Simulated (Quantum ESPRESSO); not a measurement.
Crystal: MnNi3.

```
CELL_PARAMETERS angstrom
3.59300 0.00000 0.00000
0.00000 3.59300 0.00000
0.00000 0.00000 3.59300
ATOMIC_POSITIONS crystal
Ni 0.50000 0.50000 0.00000
Ni 0.50000 0.00000 0.50000
Ni 0.00000 0.50000 0.50000
Mn 0.00000 0.00000 0.00000
```

Base run:

- Program: Quantum ESPRESSO 7.5
- Functional: PBEsol
- Potentials or basis: GBRV 1.5 PBEsol
- Cutoff: 612 eV
- Density cutoff: 4898 eV
- k mesh: 5 × 5 × 5
- Occupations: fermi-dirac, width 0.05 eV
- Spin: collinear spin, antiferromagnetic start
- Starting moments: [1.0, -1.0, 1.0, -4.0] μB

Its results: band gap on the k mesh none (metal or under the smearing width); pressure -12.3 GPa; net moment -5.13 μB per cell; site moments Ni -0.64; Mn -3.23 μB.

Question: The run is repeated on the same cell with these changes: hubbard terms from none to Mn d U = 1 eV, Ni d U = 1 eV. What comes out?

Answer: Band gap on the k mesh none (metal or under the smearing width); pressure -8.3 GPa; net moment -5.61 μB per cell; site moments Ni -0.70; Mn -3.56 μB.

Caveats: the U is typed as a test and isn't derived for this compound (some runs).

Not every run made on this cell is shown here.

Wall time of the runs with 4 atoms in the input: PBEsol single point, 66 s; PBEsol+U single point, 76 s. They ran on 2 MPI ranks of Arm Neoverse V2. Launch command: `OMP_NUM_THREADS=1 mpirun -n 2 pw.x -nk 2 -in pw.in > pw.out`. The times give a sense of scale, and aren't a controlled comparison. The hosts were shared with other jobs.
